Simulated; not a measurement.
## CdS (Greenockite): the effect of functional

CdS (Greenockite):

```xyz
4
Lattice="4.1500 0.0000 0.0000 -2.0750 3.5940 0.0000 0.0000 0.0000 6.7370" Properties=species:S:1:pos:R:3 pbc="T T T"
Cd    2.0750    1.1980    3.3685
Cd    0.0000    2.3960    0.0000
S     2.0750    1.1980    5.8949
S     0.0000    2.3960    2.5264
```

Alike in all runs:

| Item | Value |
| --- | --- |
| Program | unnamed code |
| Task | band structure |
| Potentials or basis | all-electron LAPW, scalar-relativistic |
| Cutoff | 227 eV (chosen from the basis error) |
| Basis error allowed | 0.002 eV/atom |
| k mesh | 7 × 7 × 4 |
| Occupations | fermi-dirac, width 0.05 eV |
| Spin | no spin polarisation |

| functional | gap on the mesh (eV) | pressure (GPa) | largest force (eV/Å) |
| --- | --- | --- | --- |
| LDA | 0.91 | -3.1 | 0.06 |
| PBEsol | ? | ? | ? |
| r2SCAN | 1.66 | 0.7 | 0.07 |

Question: What does the run with functional PBEsol give?

Answer: gap on the mesh 1.06 eV; pressure -1.0 GPa; largest force 0.07 eV/Å.

Wall times with 4 atoms in the input: LDA band structure, 17 s; PBEsol band structure, 17 s; r2SCAN band structure, 18 s. They ran on 2 threads of Intel Xeon at 2.6 GHz (Ice Lake). Each time covers all that its run computed. The hosts were shared, so the times are rough. The program was a development build.
